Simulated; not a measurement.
**Ta: one crystal by all-electron and frozen-core methods**

The same cell of Ta is computed with LAPW, all electrons, frozen-core PAW and all-electron PAW on datasets made for the crystal, to set the results side by side.

This is Ta in the fcc structure; at room conditions it is bcc.

Computed with an electronic-structure code (DFT r²SCAN, scalar-relativistic, unless a step's input says otherwise).

1 further run of the same task is left out (it didn't finish).

## (1) Starting point

It takes space group Fm-3m (No. 225, cubic). Conventional cell: a = 4.172 Å, b = 4.172 Å, c = 4.172 Å, α = 90.00°, β = 90.00°, γ = 90.00°. Ta (site symmetry m-3m) has 12 Ta at 2.95 Å as nearest neighbours.

Coordinates:

```cif
data_structure
_symmetry_space_group_name_H-M 'Fm-3m'
_symmetry_Int_Tables_number 225
_cell_length_a 4.1718
_cell_length_b 4.1718
_cell_length_c 4.1718
_cell_angle_alpha 90.000
_cell_angle_beta 90.000
_cell_angle_gamma 90.000
_cell_volume 72.61
loop_
_atom_site_label
_atom_site_type_symbol
_atom_site_symmetry_multiplicity
_atom_site_Wyckoff_symbol
_atom_site_fract_x
_atom_site_fract_y
_atom_site_fract_z
_atom_site_occupancy
Ta1 Ta 4 a 0.00000 0.00000 0.00000 1
```

The file gives the conventional cell by its symmetry; the runs use the cell typed in the input.

The cell is one relaxed in the Materials Project, used as it stands.

## (2) LAPW, all electrons

input.yaml reads:

```yaml
crystal:
  lattice:
    - [0.0, 2.0859058039, 2.0859058039]
    - [2.0859058039, 0.0, 2.0859058039]
    - [2.0859058039, 2.0859058039, 0.0]
  atoms:
    - { symbol: Ta, position: [0.0, 0.0, 0.0] }
kpoints:
  mp_grid: { grid: [14, 14, 14] }
  band_path:
    path:
      - [0.0, 0.0, 0.0]
      - [0.5, 0.0, 0.5]
      - [0.625, 0.25, 0.625]
      - [0.375, 0.375, 0.75]
      - [0.0, 0.0, 0.0]
      - [0.5, 0.5, 0.5]
      - [0.5, 0.25, 0.75]
      - [0.5, 0.0, 0.5]
    npoints: 8
scf:
  occupations: { method: fermi_dirac, width: 0.08 }
hamiltonian:
  xc: r2scan
  pseudopotentials: { kind: all_electron, lapw: { basis_error: 0.0005 } }
output:
  forces: true
  stress: true
  eigenvalues: true
  populations: true
  dos: { projected: true, de: 0.2, e_range: [-14, 8] }
```

Command:

```
$ dft run input.yaml --threads 1 --pin off --max-ram 2048MiB --backend cpu --events-out ev --progress --plain --runs-dir out
```

## (3) Frozen-core PAW

Changes to input.yaml since step 2:

```diff
@@ -24,3 +24,3 @@
   xc: r2scan
-  pseudopotentials: { kind: all_electron, lapw: { basis_error: 0.0005 } }
+  pseudopotentials: { kind: paw }
 output:
@@ -29,3 +29,9 @@
   eigenvalues: true
+  efg: { contact_densities: true }
   populations: true
+  bader: true
   dos: { projected: true, de: 0.2, e_range: [-14, 8] }
+  write_density: true
+  write_potential: true
+  elf: true
+  volumetric_format: npy
```

## (4) All-electron PAW on datasets made for the crystal

Changes to input.yaml since step 3:

```diff
@@ -24,3 +24,3 @@
   xc: r2scan
-  pseudopotentials: { kind: paw }
+  pseudopotentials: { kind: all_electron, datasets: crystal }
 output:
@@ -30,8 +30 @@
   efg: { contact_densities: true }
-  populations: true
-  bader: true
-  dos: { projected: true, de: 0.2, e_range: [-14, 8] }
-  write_density: true
-  write_potential: true
-  elf: true
-  volumetric_format: npy
```

(Steps that only read results are left out.)

What does the calculation give? Wanted: pressure; gap; highest ELF.

**Answer**, as computed:

| quantity | value |
| --- | --- |
| pressure | LAPW 5.29, PAW 5.36, crystal datasets 5.30 GPa |
| gap (LAPW) | none |
| highest ELF (PAW) | 0.69, 1.76 Å from Ta |

In words: At this geometry the cell is under compression of 5.3 GPa, so it would expand if let go. With 37 electrons in the bands of a cell, and no spin, a band must be partly filled: it is a metal at this level. Within 0.3 eV of the Fermi level the largest projected share is Ta 5d (90 %). The projection holds only the free atom's occupied shells (Ta 6s, Ta 5d in this range). In pressure, PAW differs from LAPW by +0.08 GPa. Spin-orbit coupling is left out, though the cell holds Ta; in elements this heavy it can shift bands and gaps by tenths of an eV.

Time and hardware: 3 timed runs behind this needed 19 to 31 s of wall time each, on one thread (processor not recorded). The program was a development build.
